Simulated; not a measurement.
## Cu2S: equation of state with PBE

Crystal: Cu2S.

```xyz
3
Lattice="0.0000 2.7765 2.7765 2.7765 0.0000 2.7765 2.7765 2.7765 0.0000" Properties=species:S:1:pos:R:3 pbc="T T T"
Cu    1.3882    1.3882    1.3882
Cu    4.1647    4.1647    4.1647
S     0.0000    0.0000    0.0000
```

The cell comes from a database or a generator and needn't be the stable form of this composition.

```
Program             : unnamed code
Task                : equation of state
Functional          : PBE
Potentials or basis : all-electron LAPW, scalar-relativistic
Basis error allowed : 0.001 eV/atom
k mesh              : 8 × 8 × 8
Occupations         : fermi-dirac, width 0.05 eV
Spin                : no spin polarisation
```

| Property | Result |
| --- | --- |
| Equilibrium volume | 14.46 Å³/atom |
| Bulk modulus | 97 GPa |
| Pressure derivative of the bulk modulus | 5.0 |

Energy against volume, from the lowest point:
```tsv
volume (Å³/atom)	energy (meV/atom)
13.413	26.81
13.698	13.57
13.984	5.03
14.269	0.67
14.554	0.00
14.840	2.64
15.125	8.20
```

All runs of the series together: 49 s on 2 threads of Intel(R) Xeon(R) Platinum 8259CL CPU @ 2.50GHz (Skylake/Cascade Lake), on a shared host.

Caveat: the run has no spin polarisation.
